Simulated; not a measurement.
# BeH2O2, one structure, two calculations

Cell: an entry of the Crystallography Open Database (COD) whose atoms were relaxed with PBE, the cell held.

Space group P2_12_12_1 (No. 19); a = 4.5336, b = 4.6255, c = 7.0384 Å.

| site | Wyckoff | site symmetry | x | y | z |
| --- | --- | --- | --- | --- | --- |
| Be | 4a | 1 | 0.0426 | 0.6927 | 0.6260 |
| H5 | 4a | 1 | 0.2764 | 0.0904 | 0.5790 |
| H9 | 4a | 1 | 0.3532 | 0.4114 | 0.7852 |
| O13 | 4a | 1 | 0.1715 | 0.1139 | 0.0563 |
| O17 | 4a | 1 | 0.1562 | 0.3945 | 0.7260 |

One atom of each set is listed.

First run. Computed with an electronic-structure code: DFT, PBE, plane waves and PAW, scalar-relativistic, 420 eV cutoff, Γ-centred 5×5×3 k-points, Fermi–Dirac smearing 0.02 eV.

```
site  V_zz (10²¹ V/m²)     η
  Be             0.064  0.78
  H5              3.38  0.05
  H9              3.32  0.05
 O13              9.97  0.53
 O17              9.86  0.50
```

Second run. The same atoms and settings, except that the gradients are read without the response of the frozen cores to their surroundings (frozen_core: stored), which the first run includes.

(1) What does the second run give?

## Answers

(1) 

```json
{"site": "Be", "V_zz": "0.066", "η": "0.76", "change of V_zz": "0.00"}
{"site": "H5", "V_zz": "3.38", "η": "0.05", "change of V_zz": "0.00"}
{"site": "H9", "V_zz": "3.32", "η": "0.05", "change of V_zz": "0.00"}
{"site": "O13", "V_zz": "10.25", "η": "0.53", "change of V_zz": "+0.28"}
{"site": "O17", "V_zz": "10.13", "η": "0.50", "change of V_zz": "+0.27"}
```

The largest change of V_zz is on O13, from 9.97 to 10.25. In per cent, |V_zz| changes by 0 on H, +3 on O (all sites that start above 0.5).

Run times: of two timed runs behind this (inputs of 20 atoms), the shorter took 20 s of wall time and the longer 80 s, on one thread of Arm Neoverse V1. Launch command: `dft run input.yaml --threads 1 --pin off --max-ram 2560MiB --backend cpu --events-out ev --progress --plain --runs-dir out`. The hosts were shared, so the times are rough. The program was a development build.
